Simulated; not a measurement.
## How ScPt stores the work of compression

All numbers below come from an electronic-structure code, DFT PBEsol, scalar-relativistic, plane waves, PAW. (420 eV cutoff, 14×14×14 k-mesh, Gaussian smearing of 0.10 eV, no spin polarisation)

Reference structure (relaxed):

```yaml
crystal:
  lattice:
    - [3.26027, 0.00000, 0.00000]
    - [0.00000, 3.26027, 0.00000]
    - [0.00000, 0.00000, 3.26027]
  atoms:
    - { symbol: Sc, position: [0.50000, 0.50000, 0.50000] }
    - { symbol: Pt, position: [0.00000, 0.00000, 0.00000] }
```

Cell and atoms were relaxed at each target pressure within the start's symmetry (Pm-3m), at zero temperature; other phases can be more stable under pressure. H = E + PV with P the target; E is the free energy at the smearing used, whose derivative the pressure is, per atom and counted from zero pressure.

Spin–orbit coupling is left out, which can shift energies with elements as heavy as these.

| P (GPa) | V (Å³/atom) | E − E0 (meV) | H − H0 (meV) |
| --- | --- | --- | --- |
| 0 | 17.327 | 0.0 | 0.0 |
| 1 | 17.212 | 0.3 | 107.8 |
| 4 | 16.892 | 5.3 | 427.0 |
| 12 | 16.181 | 40.3 | 1252.2 |
| 25 | 15.278 | 142.8 | 2526.7 |
| 50 | 14.043 | 425.6 | 4808.0 |
| 90 | 12.714 | 994.5 | 8136.3 |

Thermodynamics gives dH/dP = V along a relaxed path. Integrate V over P by the trapezoid rule and compare with the computed enthalpies.

With 1 eV/Å³ = 160.22 GPa, each step adds the mean volume times ΔP / 160.22:
```tsv
P (GPa)	∫V dP (meV)	H − H0 (meV)	difference (meV)
1	107.8	107.8	0.0
4	427.1	427.0	0.0
12	1252.8	1252.2	0.6
25	2529.0	2526.7	2.3
50	4816.6	4808.0	8.6
90	8156.6	8136.3	20.3
```

V(P) curves upward, so the trapezoid rule runs high; integrating a smooth curve through the same points puts that excess at about 19.9 meV at 90 GPa, against the 20.3 meV found.

At 90 GPa, how much of the enthalpy change is stored energy and how much is the PV term?

E rises by 995 meV/atom and PV is 90 × 12.714 / 160.22 = 7142 meV/atom, so PV makes 88 % of ΔH. So between rival structures at high pressure a small difference in volume can outweigh the difference in energy: 1 % of this volume is worth 71.4 meV/atom at this pressure.

What bulk modulus do the lowest pressures give?

From the pressures that the runs reached, -1.00 GPa (17.439 Å³) and 0.99 GPa (17.212 Å³), B = −ΔP/Δln V = 1.99 / 0.0131 = 152 GPa, a mean over that range.

Timing: 8 of the runs behind this (inputs of 2 atoms) took 7.6 to 16 s of wall time each (median 14 s), on one thread of Arm Neoverse V2. Of these: PBEsol cell relaxation, 16 s. Launch command: `dft run input.yaml --threads 1 --pin off --max-ram 2560MiB --backend cpu --events-out ev --progress --plain --runs-dir out`. The hosts were shared with other jobs. The program was a development build.
